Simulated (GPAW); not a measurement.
A calculation with GPAW 26.7.0 of TiAu (ASE script, structure typed inline):

The input run.py:

```python
from ase import Atoms
from ase.dft.bandgap import bandgap
from ase.io import write
from ase.units import Bohr, GPa
from gpaw import GPAW, PW
from gpaw.elf import elf_from_dft_calculation

atoms = Atoms(['Au', 'Ti'],
              cell=[[3.254, 0.0, 0.0],
                    [0.0, 3.254, 0.0],
                    [0.0, 0.0, 3.254]],
              scaled_positions=[[0.0, 0.0, 0.0],
                                [0.5, 0.5, 0.5]],
              pbc=True)

calc = GPAW(mode=PW(600),
            xc='PBE',
            kpts={'size': (8, 8, 8), 'gamma': True},
            occupations={'name': 'fermi-dirac', 'width': 0.05},
            nbands=24,
            convergence={'density': 1e-05, 'energy': 1e-05},
            maxiter=150,
            txt='gpaw.txt')
atoms.calc = calc
energy = atoms.get_potential_energy()
forces = atoms.get_forces()
stress = atoms.get_stress()
calc.write('gs.gpw')
write('result.traj', atoms)
print(f'Energy: {energy:.6f} eV')
print('Forces (eV/A):')
print(forces.round(4))
print('Stress (GPa):', (stress / GPa).round(3))
print('Fermi level:', round(calc.get_fermi_level(), 4), 'eV')
print(f'Gap: {bandgap(calc)[0]:.4f} eV, direct: {bandgap(calc, direct=True)[0]:.4f} eV')

# fields on the real-space grid
write('density.cube', atoms, data=calc.get_pseudo_density() * Bohr**3)
write('potential.cube', atoms, data=calc.get_electrostatic_potential())
write('elf.cube', atoms, data=elf_from_dft_calculation(calc).data)
```

Potentials or basis: GPAW PAW data sets (gpaw-data 1.2.1), pw.

The run is started by

```console
$ OMP_NUM_THREADS=1 python run.py
```

Measurements of this composition are mostly on another form, of space group No. 51.

Q: Write the same calculation in another form: native input, Cartesian positions.

A: As run:

run.py

```python
from ase.io import read
from gpaw import PW
from gpaw.dft import DFT

atoms = read('TiAu.xyz')

dft = DFT(atoms,
          mode=PW(600),
          xc='PBE',
          kpts={'size': (8, 8, 8), 'gamma': True},
          occupations={'name': 'fermi-dirac', 'width': 0.05},
          nbands=24,
          convergence={'density': 1e-05, 'energy': 1e-05},
          maxiter=150,
          txt='gpaw.txt')
print(f'Energy: {dft.calculate_energy():.6f} eV')
print('Forces (eV/A):')
print(dft.calculate_forces().round(4))
print('Stress (eV/A^3):', dft.calculate_stress().round(6))
dft.write_gpw_file('gs.gpw')
```

Contents of TiAu.xyz:

```xyz
2
Lattice="3.2540000000 0.0000000000 0.0000000000 0.0000000000 3.2540000000 0.0000000000 0.0000000000 0.0000000000 3.2540000000" Properties=species:S:1:pos:R:3 pbc="T T T"
Au     0.0000000000      0.0000000000      0.0000000000
Ti     1.6270000000      1.6270000000      1.6270000000
```

Potentials or basis: GPAW PAW data sets (gpaw-data 1.2.1), pw.

Launch:

```console
$ OMP_NUM_THREADS=1 python run.py
```

Both were run:

|  | ASE script, structure typed inline | native input, Cartesian positions |
| --- | --- | --- |
| Pressure | 1.6 GPa | 1.6 GPa |
| Band gap on the k mesh | none (metal or under the smearing width) | none (metal or under the smearing width) |

Keys that steer only the numerical path or the files written may differ.

Caveat: with these Cu and Au data sets, volumes or pressures lay over 1.5 % or 2 GPa off other programs in two to four cells of ten.

Of two timed runs behind this (PBE single point; inputs of 2 atoms), the shorter needed 14 s of wall time and the longer 15 s, on one thread of Arm Neoverse V2. The hosts were shared with other jobs.
